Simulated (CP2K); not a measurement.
# TiC (Fm-3m) in CP2K: a series of runs, part 3 of 3

CP2K 2026.2. The steps go on from the part before.

## (4) Band structure, PBE (strain_c = 0.04)

File tic_bands.inp:

```
&GLOBAL
  PROJECT tic_bands
  RUN_TYPE ENERGY_FORCE
  PRINT_LEVEL LOW
&END GLOBAL
&FORCE_EVAL
  METHOD QS
  STRESS_TENSOR ANALYTICAL
  &DFT
    BASIS_SET_FILE_NAME BASIS_MOLOPT_UZH
    POTENTIAL_FILE_NAME POTENTIAL_UZH
    &MGRID
      CUTOFF 450
      REL_CUTOFF 60
      NGRIDS 5
    &END MGRID
    &QS
      METHOD GPW
      EPS_DEFAULT 1.0E-9
    &END QS
    &KPOINTS
      SCHEME MONKHORST-PACK 11 11 11
      GAMMA_CENTERED T
      SYMMETRY T
      SYMMETRY_BACKEND SPGLIB
    &END KPOINTS
    &SCF
      SCF_GUESS ATOMIC
      EPS_SCF 1.0E-6
      MAX_SCF 100
      ADDED_MOS 13
      CHOLESKY OFF
      EPS_EIGVAL 1.0E-7
      &DIAGONALIZATION ON
        ALGORITHM STANDARD
      &END DIAGONALIZATION
      &MIXING ON
        METHOD BROYDEN_MIXING
        ALPHA 0.4
        BETA 1.5
        NBUFFER 8
      &END MIXING
      &SMEAR ON
        METHOD FERMI_DIRAC
        ELECTRONIC_TEMPERATURE [K] 580.226
      &END SMEAR
    &END SCF
    &XC
      &XC_FUNCTIONAL PBE
      &END XC_FUNCTIONAL
    &END XC
    &PRINT
      &KPOINTS ON
      &END KPOINTS
      &MULLIKEN ON
      &END MULLIKEN
      &MO ON
        ENERGIES T
        OCCUPATION_NUMBERS T
        &EACH
          QS_SCF 0
        &END EACH
        ADD_LAST NUMERIC
      &END MO
      &LOWDIN ON
      &END LOWDIN
      &HIRSHFELD ON
        SHAPE_FUNCTION DENSITY
      &END HIRSHFELD
      &BAND_STRUCTURE
        FILE_NAME bands.bs
        ADDED_MOS 2
        &KPOINT_SET
          UNITS B_VECTOR
          NPOINTS 10
          SPECIAL_POINT GAMMA 0.00000000 0.00000000 0.00000000
          SPECIAL_POINT L 0.00000000 -0.50000000 0.00000000
          SPECIAL_POINT B1 0.48742604 -0.25628698 0.24371302
        &END KPOINT_SET
        &KPOINT_SET
          UNITS B_VECTOR
          NPOINTS 10
          SPECIAL_POINT B 0.25628698 -0.25628698 0.50000000
          SPECIAL_POINT Z 0.00000000 0.00000000 0.50000000
          SPECIAL_POINT GAMMA 0.00000000 0.00000000 0.00000000
          SPECIAL_POINT X 0.37185651 -0.37185651 0.00000000
        &END KPOINT_SET
        &KPOINT_SET
          UNITS B_VECTOR
          NPOINTS 10
          SPECIAL_POINT Q 0.37185651 -0.25628698 0.37185651
          SPECIAL_POINT F 0.50000000 0.00000000 0.50000000
          SPECIAL_POINT P1 0.38443047 0.00000000 0.62814349
          SPECIAL_POINT Z 0.00000000 0.00000000 0.50000000
        &END KPOINT_SET
        &KPOINT_SET
          UNITS B_VECTOR
          NPOINTS 10
          SPECIAL_POINT L 0.00000000 -0.50000000 0.00000000
          SPECIAL_POINT P 0.00000000 -0.38443047 0.37185651
        &END KPOINT_SET
      &END BAND_STRUCTURE
    &END PRINT
  &END DFT
  &SUBSYS
    &CELL
      A 3.0627889610 0.0000000000 0.0000000000
      B 1.5313944805 2.6524530467 0.0000000000
      C 1.5313944805 0.8841510156 2.6007869834
      PERIODIC XYZ
    &END CELL
    &COORD
      SCALED
      Ti  0.0000000000 0.0000000000 0.0000000000
      C   0.5000000000 0.5000000000 0.5000000000
    &END COORD
    &KIND Ti
      BASIS_SET TZVP-MOLOPT-PBE-GTH-q12
      POTENTIAL GTH-PBE-q12
    &END KIND
    &KIND C
      BASIS_SET TZVP-MOLOPT-PBE-GTH-q4
      POTENTIAL GTH-PBE-q4
    &END KIND
    &PRINT
      &ATOMIC_COORDINATES ON
      &END ATOMIC_COORDINATES
      &CELL ON
      &END CELL
      &SYMMETRY ON
      &END SYMMETRY
    &END PRINT
  &END SUBSYS
  &PRINT
    &FORCES ON
    &END FORCES
    &STRESS_TENSOR ON
    &END STRESS_TENSOR
  &END PRINT
&END FORCE_EVAL
```

Potentials or basis: POTENTIAL_UZH Ti GTH-PBE-q12, C GTH-PBE-q4; TZVP-MOLOPT-PBE-GTH basis.

On the command line:

```console
> OMP_NUM_THREADS=1 cp2k.psmp -i tic_bands.inp -o tic_bands.out
```

tic_bands.out:

```text

 CP2K| version string:                                       CP2K version 2026.2
 CP2K| Input file name                                             tic_bands.inp

 GLOBAL| Force Environment number                                              1
 GLOBAL| Basis set file name                                    BASIS_MOLOPT_UZH
 GLOBAL| Potential file name                                       POTENTIAL_UZH
 GLOBAL| MM Potential file name                                     MM_POTENTIAL
 GLOBAL| Coordinate file name                                      __STD_INPUT__
 GLOBAL| Method name                                                        CP2K
 GLOBAL| Project name                                                  tic_bands
 GLOBAL| Run type                                                   ENERGY_FORCE
 GLOBAL| FFT library                                                       FFTW3
 GLOBAL| Diagonalization library                                       ScaLAPACK
 GLOBAL| Cholesky decomposition library                                ScaLAPACK
 GLOBAL| DGEMM library                                                      BLAS
 GLOBAL| Direct generalized diagonalization requested                          F
 GLOBAL| Matrix multiplication library                                 ScaLAPACK
 GLOBAL| Global print level                                                  LOW
 GLOBAL| Total number of message passing processes                             1
 GLOBAL| Number of threads for this process                                    1
 GLOBAL| CPU model name                                                  UNKNOWN

 CELL| Volume [angstrom^3]:                                            21.128544
 CELL| Vector a [angstrom]:       3.063     0.000     0.000   |a| =     3.062789
 CELL| Vector b [angstrom]:       1.531     2.652     0.000   |b| =     3.062789
 CELL| Vector c [angstrom]:       1.531     0.884     2.601   |c| =     3.144994
 CELL| Angle (b,c), alpha [degree]:                                    60.860945
 CELL| Angle (a,c), beta  [degree]:                                    60.860945
 CELL| Angle (a,b), gamma [degree]:                                    60.000000
 CELL| Numerically orthorhombic:                                              NO
 CELL| Periodicity                                                           XYZ

 CELL_REF| Volume [angstrom^3]:                                        21.128544
 CELL_REF| Vector a [angstrom     3.063     0.000     0.000   |a| =     3.062789
 CELL_REF| Vector b [angstrom     1.531     2.652     0.000   |b| =     3.062789
 CELL_REF| Vector c [angstrom     1.531     0.884     2.601   |c| =     3.144994
 CELL_REF| Angle (b,c), alpha [degree]:                                60.860945
 CELL_REF| Angle (a,c), beta  [degree]:                                60.860945
 CELL_REF| Angle (a,b), gamma [degree]:                                60.000000
 CELL_REF| Numerically orthorhombic:                                          NO
 CELL_REF| Periodicity                                                       XYZ
[... 10 lines left out ...]

  Total number of            - Atomic kinds:                                   2
                             - Atoms:                                          2
                             - Shell sets:                                     2
                             - Shells:                                        18
                             - Primitive Cartesian functions:                 11
                             - Cartesian basis functions:                     59
                             - Spherical basis functions:                     52

  Maximum angular momentum of- Orbital basis functions:                        3
                             - Local part of the GTH pseudopotential:          2
                             - Non-local part of the GTH pseudopotential:      3

 MODULE QUICKSTEP: ATOMIC COORDINATES IN ANGSTROM

   Atom Kind Element         X             Y             Z       Z(eff)     Mass
      1    1 Ti   22      0.000000      0.000000      0.000000  12.0000  47.8670
[... 121 lines left out ...]
  Overlap energy of the core charge distribution:               0.00000000000003
  Self energy of the core charge distribution:               -119.95781514469986
  Core Hamiltonian energy:                                     30.98895885849186
  Hartree energy:                                              34.20382498287939
  Exchange-correlation energy:                                 -9.05595020858442
  Electronic entropic energy:                                  -0.00010577595051
  Fermi energy:                                                 0.42217273177815

  Total energy:                                               -63.82108728785897
  Total energy (extrapolated to T->0):                        -63.82103439988371

 MO| EIGENVALUES AND OCCUPATION NUMBERS FOR K POINT 1
 MO|
 MO|  Index      Eigenvalue [a.u.]        Eigenvalue [eV]             Occupation
 MO|      1              -1.658834             -45.139173               2.000000
 MO|      2              -0.797057             -21.689018               2.000000
 MO|      3              -0.783043             -21.307695               2.000000
 MO|      4              -0.782791             -21.300820               2.000000
 MO|      5               0.091446               2.488376               2.000000
 MO|      6               0.219484               5.972458               2.000000
[... 371 lines left out ...]
 MO|     20               1.423864              38.745323               0.000000
 MO|     21               1.569305              42.702974               0.000000
 MO| Sum:                                                              16.000000
 MO| E(Fermi):            0.422173 a.u.         11.487904 eV
 MO| Band gap:            0.140848 a.u.          3.832675 eV

 [... the levels of further k-points ...]

 !-----------------------------------------------------------------------------!
                     Mulliken Population Analysis

 #  Atom  Element  Kind  Atomic population                           Net charge
       1     Ti       1         11.966229                              0.033771
       2     C        2          4.033771                             -0.033771
 # Total charge                             16.000000                 -0.000000

 !-----------------------------------------------------------------------------!

 !-----------------------------------------------------------------------------!
                           Hirshfeld Charges

  #Atom  Element  Kind  Ref Charge     Population                    Net charge
      1       Ti     1      12.000         11.731                         0.269
      2       C      2       4.000          4.269                        -0.269

  Total Charge                                                           -0.000
 !-----------------------------------------------------------------------------!

 LOWDIN POPULATION ANALYSIS

 #  Atom  Element  Kind  Atomic population                           Net charge
       1     Ti       1         12.617779                             -0.617779
       2     C        2          3.382221                              0.617779
 # Total charge                             16.000000                 -0.000000

 KPOINTS| Band Structure Calculation
 KPOINTS| Number of k-point sets                                               4
 KPOINTS| Number of added MOs/bands                                            2
 KPOINTS| Number of k-points in set    1                                      21
 KPOINTS| In units of b-vector [2pi/Bohr]
 KPOINTS| Special point     1       GAMMA     0.000000     0.000000     0.000000
 KPOINTS| Special point     2           L     0.000000    -0.500000     0.000000
 KPOINTS| Special point     3          B1     0.487426    -0.256287     0.243713
 KPOINTS| Number of k-points in set    2                                      31
 KPOINTS| In units of b-vector [2pi/Bohr]
 KPOINTS| Special point     1           B     0.256287    -0.256287     0.500000
 KPOINTS| Special point     2           Z     0.000000     0.000000     0.500000
 KPOINTS| Special point     3       GAMMA     0.000000     0.000000     0.000000
 KPOINTS| Special point     4           X     0.371857    -0.371857     0.000000
 KPOINTS| Number of k-points in set    3                                      31
 KPOINTS| In units of b-vector [2pi/Bohr]
 KPOINTS| Special point     1           Q     0.371857    -0.256287     0.371857
 KPOINTS| Special point     2           F     0.500000     0.000000     0.500000
 KPOINTS| Special point     3          P1     0.384430     0.000000     0.628143
 KPOINTS| Special point     4           Z     0.000000     0.000000     0.500000
 KPOINTS| Number of k-points in set    4                                      11
 KPOINTS| In units of b-vector [2pi/Bohr]
 KPOINTS| Special point     1           L     0.000000    -0.500000     0.000000
 KPOINTS| Special point     2           P     0.000000    -0.384430     0.371857

 ENERGY| Total FORCE_EVAL ( QS ) energy [hartree]            -63.821088145926296

 FORCES| Atomic forces [hartree/bohr]
 FORCES|   Atom     x               y               z               |f|
 FORCES|      1  3.48387008E-14  2.13145569E-14  1.95309265E-14   4.52714313E-14
 FORCES|      2 -7.52273504E-16  5.46548154E-15  1.89090224E-15   5.83205925E-15
 FORCES| Sum     3.40864273E-14  2.67800384E-14  2.14218287E-14
 FORCES| Total atomic force                                       4.83523498E-14

 STRESS| Analytical stress tensor [bar]
 STRESS|                        x                   y                   z
 STRESS|      x       -3.91013595467E+04  -9.40024862948E+00   6.82661806906E+00
 STRESS|      y       -9.40024862948E+00  -3.90909604896E+04   3.88986506330E+00
 STRESS|      z        6.82661806906E+00   3.88986506330E+00  -1.73719313282E+05
 STRESS| 1/3 Trace                                            -8.39705444394E+04
 STRESS| Determinant                                          -2.65531637862E+14

 STRESS| Eigenvectors and eigenvalues of the analytical stress tensor [bar]
 STRESS|                        1                   2                   3
 STRESS| Eigenvalues  -1.73719313740E+05  -3.91069019882E+04  -3.90854175895E+04
 STRESS|      x          -0.000050713070      0.861399273978     -0.507928428243
 STRESS|      y          -0.000028896898      0.507928427422      0.861399275471
 STRESS|      z           0.999999998297      0.000058361757     -0.000000866843
```

It took 1.8 min on 1 thread of Arm Neoverse V1, shared host; peak memory 0.31 GiB.

Results:

```
Free energy            : -1736.6601 eV
Pressure               : -8.4 GPa
Band gap on the k mesh : none (metal or under the smearing width)
Mulliken charges       : Ti +0.03; C -0.03 e
Hirshfeld charges      : Ti +0.27; C -0.27 e
```

Levels at the corners of the path, in eV from the Fermi level:
| point | band 5 | band 6 | band 7 | band 8 | band 9 | band 10 | band 11 | band 12 |
| --- | --- | --- | --- | --- | --- | --- | --- | --- |
| Γ | -12.24 | 0.43 | 0.77 | 0.77 | 1.38 | 1.62 | 1.62 | 1.73 |
| L | -8.86 | -5.69 | -3.05 | -2.70 | 2.61 | 2.90 | 3.96 | 7.75 |
| B1 | -9.43 | -3.14 | -3.02 | -2.66 | 2.60 | 2.71 | 3.30 | 4.77 |
| B | -9.43 | -3.14 | -3.02 | -2.66 | 2.60 | 2.71 | 3.30 | 4.77 |
| Z | -9.12 | -5.72 | -2.58 | -2.58 | 2.66 | 2.66 | 3.70 | 7.68 |
| Γ | -12.24 | 0.43 | 0.77 | 0.77 | 1.38 | 1.62 | 1.62 | 1.73 |
| X | -9.46 | -3.42 | -3.28 | -1.90 | 1.55 | 2.93 | 3.58 | 5.16 |
| Q | -9.46 | -3.42 | -3.28 | -1.90 | 1.55 | 2.93 | 3.58 | 5.16 |
| F | -9.99 | -3.40 | -1.53 | -0.24 | 0.10 | 2.53 | 3.30 | 3.32 |
| P1 | -9.55 | -3.44 | -3.24 | -1.49 | 1.20 | 2.99 | 3.62 | 5.07 |
| Z | -9.12 | -5.72 | -2.58 | -2.58 | 2.66 | 2.66 | 3.70 | 7.68 |
| L | -8.86 | -5.69 | -3.05 | -2.70 | 2.61 | 2.90 | 3.96 | 7.75 |
| P | -9.55 | -3.44 | -3.24 | -1.49 | 1.20 | 2.99 | 3.62 | 5.07 |

Caveat: Mulliken charges move with the basis; the basis of atomic orbitals isn't converged, which shifts pressures, moduli and gaps.

## (5) Band structure, PBE (strain_c = 0.06)

tic_bands.inp: that of step 4 with these lines changed.

```diff
@@ -77,3 +77,3 @@
           SPECIAL_POINT L 0.00000000 -0.50000000 0.00000000
-          SPECIAL_POINT B1 0.48742604 -0.25628698 0.24371302
+          SPECIAL_POINT B1 0.48166607 -0.25916696 0.24083304
         &END KPOINT_SET
@@ -82,6 +82,6 @@
           NPOINTS 10
-          SPECIAL_POINT B 0.25628698 -0.25628698 0.50000000
+          SPECIAL_POINT B 0.25916696 -0.25916696 0.50000000
           SPECIAL_POINT Z 0.00000000 0.00000000 0.50000000
           SPECIAL_POINT GAMMA 0.00000000 0.00000000 0.00000000
-          SPECIAL_POINT X 0.37185651 -0.37185651 0.00000000
+          SPECIAL_POINT X 0.37041652 -0.37041652 0.00000000
         &END KPOINT_SET
@@ -90,5 +90,5 @@
           NPOINTS 10
-          SPECIAL_POINT Q 0.37185651 -0.25628698 0.37185651
+          SPECIAL_POINT Q 0.37041652 -0.25916696 0.37041652
           SPECIAL_POINT F 0.50000000 0.00000000 0.50000000
-          SPECIAL_POINT P1 0.38443047 0.00000000 0.62814349
+          SPECIAL_POINT P1 0.38875045 0.00000000 0.62958348
           SPECIAL_POINT Z 0.00000000 0.00000000 0.50000000
@@ -99,3 +99,3 @@
           SPECIAL_POINT L 0.00000000 -0.50000000 0.00000000
-          SPECIAL_POINT P 0.00000000 -0.38443047 0.37185651
+          SPECIAL_POINT P 0.00000000 -0.38875045 0.37041652
         &END KPOINT_SET
@@ -108,3 +108,3 @@
       B 1.5313944805 2.6524530467 0.0000000000
-      C 1.5313944805 0.8841510156 2.6007869834
+      C 1.5313944805 0.8841510156 2.6508021176
       PERIODIC XYZ
```

On the command line:

```console
> OMP_NUM_THREADS=1 cp2k.psmp -i tic_bands.inp -o tic_bands.out
```

Wall time 1.8 min (1 thread of Arm Neoverse V1, shared host); peak memory 0.31 GiB.

Results (log left out):

- Free energy: -1736.6057 eV
- Pressure: -12.3 GPa
- Band gap on the k mesh: none (metal or under the smearing width)
- Mulliken charges: Ti +0.06; C -0.06 e
- Hirshfeld charges: Ti +0.27; C -0.27 e

Stress tensor (GPa, compression positive):
```
 -5.72   0.00   0.00
  0.00  -5.72   0.00
  0.00   0.00 -25.43
```

Levels at the corners of the path, in eV from the Fermi level:
```
point  band 4  band 5  band 6  band 7  band 8  band 9  band 10  band 11  band 12  band 13
    Γ  -32.77  -12.14    0.33    0.81    0.81    1.26     1.62     1.62     1.78     1.78
    L  -32.83   -8.81   -5.58   -3.08   -2.56    2.46     2.91     3.94     7.56     7.77
   B1  -32.93   -9.35   -3.11   -2.95   -2.61    2.53     2.70     3.21     4.63     4.86
    B  -32.93   -9.35   -3.11   -2.95   -2.61    2.53     2.70     3.21     4.63     4.86
    Z  -32.80   -9.18   -5.64   -2.40   -2.40    2.57     2.57     3.53     7.46     7.46
    Γ  -32.77  -12.14    0.33    0.81    0.81    1.26     1.62     1.62     1.78     1.78
    X  -32.90   -9.36   -3.36   -3.22   -1.94    1.60     2.87     3.49     5.02     5.21
    Q  -32.90   -9.36   -3.36   -3.22   -1.94    1.60     2.87     3.49     5.02     5.21
    F  -32.91   -9.89   -3.37   -1.46   -0.31    0.19     2.47     3.22     3.27     5.24
   P1  -32.88   -9.49   -3.42   -3.15   -1.35    1.11     2.95     3.55     4.92     5.02
    Z  -32.80   -9.18   -5.64   -2.40   -2.40    2.57     2.57     3.53     7.46     7.46
    L  -32.83   -8.81   -5.58   -3.08   -2.56    2.46     2.91     3.94     7.56     7.77
    P  -32.88   -9.49   -3.42   -3.15   -1.35    1.11     2.95     3.55     4.92     5.02
```

Caveat: Mulliken charges move with the basis; the basis of atomic orbitals isn't converged, which shifts pressures, moduli and gaps.

## (6) Summary

```csv
cell,gap on the mesh (eV),pressure (GPa)
strain_c = 0.02,none,-4.0
strain_c = -0.04,none,12.1
strain_c = 0.04,none,-8.4
strain_c = 0.06,none,-12.3
```

Alike in all rows: task band structure; level PBE; potentials or basis POTENTIAL_UZH Ti GTH-PBE-q12, C GTH-PBE-q4; TZVP-MOLOPT-PBE-GTH basis; no spin polarisation; k mesh 11 × 11 × 11; smearing fermi-dirac 0.05 eV.

Caveats: the basis of atomic orbitals isn't converged, which shifts pressures, moduli and gaps.

Total energies depend on the potentials used, so only differences within one code and one set of settings carry meaning.
